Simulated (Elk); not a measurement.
Si: Fourier components of the all-electron density

```xyz
2
Lattice="-2.3714 2.3714 1.3293 2.3714 -2.3714 1.3293 2.3714 2.3714 -1.3293" Properties=species:S:1:pos:R:3 pbc="T T T"
Si    2.3714    0.0000    0.6646
Si    0.0000    0.0000    1.3293
```

Atoms are numbered in the order listed.

The cell is the one relaxed in the Materials Project (mp-92), not relaxed further here; entries there can be hypothetical.

The calculation used DFT, PBE, all-electron APW+lo, Dirac cores, scalar-relativistic bands in Elk 11.2.3 with local patches.

The runs use a Γ-centred 14×14×14 k mesh, Fermi–Dirac smearing of 0.0544 eV, R·Kmax = 8 on the mean sphere radius, lmax = 10, no spin polarisation; local orbitals for empty d or f shells were added to the species files; no run of a second program bears this one out, and levels, gaps and moments can depend on Elk's basis and start.

|F| is in electrons for the cell listed above (2 atoms), for atoms at rest (no thermal factor, no anomalous dispersion); h k l refer to that cell's reciprocal vectors, one member of each set of equal d and |F|.

Question: Which of the first 30 sets of reflections (by falling d) are absent or weaker than 0.005 e?

Answer: 1 -1 0, 1 -1 -2, 1 1 -1, 3 -3 0, 1 1 -3, 2 -2 -3, 4 -2 0, 1 -1 4.

Question: List the first reflections with d and |F|.

Answer: 
```
  h k l  count   d (Å)  sin θ/λ (1/Å)  F modulus (e)
 1 -1 0      4  3.3536          0.149           0.00
1 -1 -1      4  2.3714          0.211          18.94
  0 1 0      8  2.3190          0.216          13.33
  0 0 2      4  1.6768          0.298          16.28
 2 -1 0     16  1.6580          0.302          11.44
1 -1 -2      8  1.4998          0.333           0.00
 1 -2 2      8  1.3588          0.368          10.68
 1 1 -1      2  1.3293          0.376           0.00
 2 0 -1      8  1.2357          0.405          14.33
2 -2 -2      4  1.1857          0.422          14.04
3 -2 -1     16  1.1790          0.424           9.83
 0 2 -2      8  1.1595          0.431           0.04
 3 -3 0      4  1.1179          0.447           0.00
3 -3 -1      8  1.0605          0.471          13.02
2 -1 -3     16  1.0557          0.474           9.17
 1 1 -3      8  1.0417          0.480           0.00
 3 -1 0     16  0.9948          0.503          12.42
2 -2 -3      8  0.9301          0.538           0.00
 3 -2 2      8  0.8934          0.560           8.03
 3 -4 0     16  0.8934          0.560           8.02
 3 -1 1      8  0.8848          0.565           0.01
 2 1 -1      8  0.8711          0.574           7.84
4 -2 -1      8  0.8556          0.584          10.89
 4 -4 0      4  0.8384          0.596          10.68
2 -1 -4     16  0.8360          0.598           7.53
 4 -2 0     16  0.8290          0.603           0.00
 3 0 -2     16  0.8177          0.611           7.36
 1 -1 4      8  0.8134          0.615           0.00
 3 -3 3      4  0.7905          0.633          10.05
 3 0 -3      8  0.7730          0.647           6.93
```

Question: What is F(000)?

Answer: The number of electrons in the cell, 28.

The Elk run behind this (2 atoms in its input) needed 2.4 min of wall time on one thread of Arm Neoverse N1. Command: `OMP_NUM_THREADS=1 elk`. The host was shared with other jobs.
